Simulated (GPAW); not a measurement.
Here is a GPAW 26.7.0 calculation.

File run.py:

```python
from ase.eos import EquationOfState
from ase.io import Trajectory, read
from ase.units import GPa
from gpaw import GPAW, PW

atoms = read('PtSe2.cif')

traj = Trajectory('eos.traj', 'w')
volumes, energies = [], []
for x in [0.94, 0.96, 0.98, 1.0, 1.02, 1.04, 1.06]:
    a = atoms.copy()
    a.set_cell(atoms.cell * x**(1 / 3), scale_atoms=True)
    calc = GPAW(mode=PW(600),
                xc={'name': 'BEEF-vdW', 'backend': 'libvdwxc'},
                kpts={'size': (6, 6, 4), 'gamma': True},
                occupations={'name': 'fermi-dirac', 'width': 0.05},
                nbands=26,
                convergence={'density': 1e-05, 'energy': 1e-05},
                maxiter=150,
                txt=f'eos-{x:.2f}.txt')
    a.calc = calc
    energies.append(a.get_potential_energy(force_consistent=True))
    volumes.append(a.get_volume())
    calc.write(f'eos-{x:.2f}.gpw')
    traj.write(a)
    print(f'{x:.2f} {volumes[-1]:10.4f} A^3 {energies[-1]:14.6f} eV', flush=True)

v0, e0, B = EquationOfState(volumes, energies, eos='birchmurnaghan').fit()
print(f'V0 = {v0:.4f} A^3, E0 = {e0:.6f} eV, B0 = {B / GPa:.2f} GPa')
```

Contents of PtSe2.cif:

```cif
data_PtSe2
_cell_length_a 3.72400000
_cell_length_b 3.72400000
_cell_length_c 5.06200000
_cell_angle_alpha 90.00000000
_cell_angle_beta 90.00000000
_cell_angle_gamma 120.00000000
_space_group_name_H-M_alt 'P1'
_space_group_name_Hall 'P 1'
_space_group_IT_number 1
loop_
_space_group_symop_operation_xyz
'x,y,z'
loop_
_atom_site_label
_atom_site_type_symbol
_atom_site_symmetry_multiplicity
_atom_site_Wyckoff_symbol
_atom_site_fract_x
_atom_site_fract_y
_atom_site_fract_z
_atom_site_occupancy
Pt1 Pt 1 a 0.0000000000 0.0000000000 0.0000000000 1
Se1 Se 1 a 0.6666666667 0.3333333333 0.7500000000 1
Se2 Se 1 a 0.3333333333 0.6666666667 0.2500000000 1
```

Potentials or basis: GPAW PAW data sets (gpaw-data 1.2.1), pw.

The run is started by

```bash
$ OMP_NUM_THREADS=1 python run.py
```

(1) Predict the bulk modulus at fixed shape and positions.

(2) Estimate the equilibrium volume.

## Answers

(1) 101 GPa (rough).

(2) 22.12 Å³/atom (rough: see the caveat).

Caveat: the minimum lies near or beyond the end of the volumes run; the cell was scaled at fixed shape and fractional positions, which overstates the stiffness of a crystal with free parameters, most of all of layers and chains; the PAW data sets were made with another functional, which shifts forces and pressure a little.

The BEEF-vdW equation of state behind this (3 atoms in its input) took 2.3 min (wall time) on one thread of AMD EPYC 7B13 (Zen 3). The host was shared, so the time is rough.
